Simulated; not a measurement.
**SnSeS: equation of state with r2SCAN**

The system is SnSeS.

```
CELL_PARAMETERS angstrom
3.76020 0.00000 0.00000
-1.88010 3.25643 0.00000
0.00000 0.00000 6.36403
ATOMIC_POSITIONS crystal
Sn 0.33333 0.66667 0.00765
Se 0.00000 0.00000 0.75771
S 0.66667 0.33333 0.23464
```

The cell comes from a database or a generator and needn't be the stable form of this composition.

```json
{
 "Program": "unnamed code",
 "Task": "equation of state",
 "Functional": "r2SCAN",
 "Potentials or basis": "built-in PAW",
 "Cutoff": "500 eV",
 "Density cutoff": "2000 eV",
 "k mesh": "8 × 8 × 4",
 "Occupations": "fermi-dirac, width 0.05 eV",
 "Spin": "no spin polarisation"
}
```

```yaml
Equilibrium_volume: 25.95 Å³/atom
Bulk_modulus_at_fixed_shape_and_positions: 70 GPa
Pressure_derivative_of_the_bulk_modulus: 4.7
```

Energy against volume, from the lowest point:
```csv
volume (Å³/atom),energy (meV/atom)
24.417,22.44
24.936,9.44
25.456,2.17
25.975,0.00
26.495,2.38
27.015,8.82
27.534,18.88
```

All runs of the series together: 94 s on 2 threads of Intel(R) Xeon(R) Processor @ 2.50GHz (Skylake/Cascade Lake), with other jobs on the host.

Caveat: the cell was scaled at fixed shape and fractional positions, which overstates the stiffness of a crystal with free parameters, most of all of layers and chains; the PAW data sets were made with another functional, which shifts forces and pressure a little.
